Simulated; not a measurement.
# Hf2S: tests of the settings

One table from this session's results is given with a row withheld; the runs are named, their logs left out.

Program: an electronic-structure code. Level of theory: DFT PBEsol, scalar-relativistic, plane waves, PAW for the base; runs at other levels say so in their headings and inputs. These are calculated values, not measurements.

1 further run of the same task is left out (set aside as unsound or not needed). Runs told in other sessions of the task aren't counted.

## The structure to begin with

It takes space group P6_3/mmc (No. 194, hexagonal). Conventional cell: a = 3.374 Å, b = 3.374 Å, c = 11.717 Å, α = 90.00°, β = 90.00°, γ = 120.00°. Hf (site symmetry 3m) has 3 S at 2.62 Å in its first shell of neighbours. Around S (site symmetry -6m2) lie 6 Hf at 2.62 Å.

Coordinates:

```cif
data_structure
_symmetry_space_group_name_H-M 'P 1'
_symmetry_Int_Tables_number 1
_cell_length_a 3.3743
_cell_length_b 3.3743
_cell_length_c 11.7174
_cell_angle_alpha 90.000
_cell_angle_beta 90.000
_cell_angle_gamma 120.000
_cell_volume 115.54
loop_
_atom_site_label
_atom_site_type_symbol
_atom_site_fract_x
_atom_site_fract_y
_atom_site_fract_z
_atom_site_occupancy
Hf1 Hf 0.66667 0.33333 0.89981 1
Hf2 Hf 0.33333 0.66667 0.39981 1
Hf3 Hf 0.66667 0.33333 0.60019 1
Hf4 Hf 0.33333 0.66667 0.10019 1
S1 S 0.00000 0.00000 0.75000 1
S2 S 0.00000 0.00000 0.25000 1
```

Source of the structure: the Materials Project (structure only). It is taken as it stands there.

## The base run, which the others are set against

File input.yaml:

```yaml
crystal:
  lattice:
    - [3.3742737662, 0.0, 0.0]
    - [-1.6871368831, 2.9222068008, 0.0]
    - [0.0, 0.0, 11.71740703]
  atoms:
    - { symbol: Hf, position: [0.66666667, 0.33333333, 0.89981164] }
    - { symbol: Hf, position: [0.33333333, 0.66666667, 0.39981164] }
    - { symbol: Hf, position: [0.66666667, 0.33333333, 0.60018836] }
    - { symbol: Hf, position: [0.33333333, 0.66666667, 0.10018836] }
    - { symbol: S, position: [0.0, 0.0, 0.75] }
    - { symbol: S, position: [0.0, 0.0, 0.25] }
basis:
  ecutwfc: 420
kpoints:
  mp_grid: { grid: [12, 12, 4] }
hamiltonian:
  xc: pbesol
scf:
  occupations: { method: gaussian, width: 0.1 }
output:
  forces: true
  stress: true
  eigenvalues: true
  populations: true
```

It was run beforehand and gave: -10694.7505 eV/atom at zero smearing, pressure -2.84 GPa, largest force 0.195 eV/Å, no gap on the mesh, in 8 SCF cycles and 31 s.

The first run:

File input.yaml:

```yaml
crystal:
  lattice:
    - [3.3742737662, 0.0, 0.0]
    - [-1.6871368831, 2.9222068008, 0.0]
    - [0.0, 0.0, 11.71740703]
  atoms:
    - { symbol: Hf, position: [0.6666666667, 0.3333333333, 0.89981164] }
    - { symbol: Hf, position: [0.3333333333, 0.6666666667, 0.39981164] }
    - { symbol: Hf, position: [0.6666666667, 0.3333333333, 0.60018836] }
    - { symbol: Hf, position: [0.3333333333, 0.6666666667, 0.10018836] }
    - { symbol: S, position: [0.0, 0.0, 0.75] }
    - { symbol: S, position: [0.0, 0.0, 0.25] }
basis:
  ecutwfc: 420
kpoints:
  mp_grid: { grid: [12, 12, 4] }
hamiltonian:
  xc: lda
scf:
  occupations: { method: gaussian, width: 0.1 }
output:
  forces: true
  stress: true
  eigenvalues: true
  write_density: true
  write_potential: true
  elf: true
  volumetric_format: npy
relax:
  adjacent_minimum: "off"
  f_tol: 0.01
  max_steps: 60
  cell: { stress_tol: 0.05 }
```

Started as:

```console
$ dft run input.yaml --threads 1 --pin off --max-ram 2560MiB --backend cpu --events-out ev --progress --plain --runs-dir out
```

Among the steps run: Relaxing with functional LDA; Relaxing with functional PBEsol; Relaxing with functional PBE; Relaxation, functional: r2SCAN.

One table of the session follows, with a row left open; its other results are not shown here.

| functional | a (Å) | c (Å) | volume (Å³/atom) |
| --- | --- | --- | --- |
| LDA | 3.319 | 11.563 | 18.39 |
| PBEsol | ? | ? | ? |
| PBE | 3.388 | 11.805 | 19.56 |
| r2SCAN | 3.382 | 11.740 | 19.38 |

Estimate the missing values for PBEsol.

As computed: a (Å): 3.346; c (Å): 11.665; volume (Å³/atom): 18.85. In the column «a (Å)» it lies between LDA (3.319) and r2SCAN (3.382).

Wall time of the runs with 6 atoms in the input, where recorded: PBEsol single point, 8 s; PBEsol cell relaxation, 2.9 min; PBE cell relaxation, 3.5 min; LDA cell relaxation, 3.8 min; r2SCAN cell relaxation, 7.2 min. They ran on one thread of AMD EPYC 9R45 (Zen 5) or Intel Xeon at 2.7 GHz. The times give a sense of scale, and aren't a controlled comparison. The hosts were shared, so the times are rough. The program was a development build.
